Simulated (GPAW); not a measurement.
The system is Sn.

```
Sn
1.0
     0.00000    3.23334    3.23334
     3.23334    0.00000    3.23334
     3.23334    3.23334    0.00000
Sn
2
Direct
  0.75000 0.75000 0.75000
  0.50000 0.50000 0.50000
```

This isn't the form of Sn at room conditions, which is tetragonal (white tin).

```yaml
Program: GPAW 26.7.0
Task: relaxation of cell and atoms
Functional: PBE
Potentials_or_basis: GPAW PAW data sets (gpaw-data 1.2.1)
Cutoff: 600 eV
Basis: pw
k_mesh: 6 × 6 × 6
Occupations: fermi-dirac, width 0.05 eV
Spin: no spin polarisation
```

At the start: pressure 3.6 GPa; volume 33.80 Å³/atom.

**Question.** How do energy, volume and symmetry change on relaxing?

**Answer.** Over 4 steps the energy falls by 29.6 meV/atom and the volume is 36.63 Å³/atom (+8.4 %); space group Fd-3m (No. 227, to 0.05 Å).

Step by step:
```tsv
step	energy change (eV)	largest force (eV/Å)	pressure (GPa)	volume (Å³)
1	0.0000	0.0000	3.58	67.61
2	-0.0219	0.0000	2.76	68.71
3	-0.0589	0.0000	0.25	72.82
4	-0.0593	0.0000	0.02	73.27
```

Final structure:
```
Sn
1.0
     0.00000    3.32118    3.32118
     3.32118    0.00000    3.32118
     3.32118    3.32118    0.00000
Sn
2
Direct
  0.75000 0.75000 0.75000
  0.50000 0.50000 0.50000
```

Caveat: the real-space grid changes only in steps as the cell moves.

Run time: the PBE cell relaxation behind this (2 atoms in its input) took 36 s of wall time on one thread of Intel Xeon 6975P-C (Granite Rapids). The host was shared with other jobs, which can slow a run.
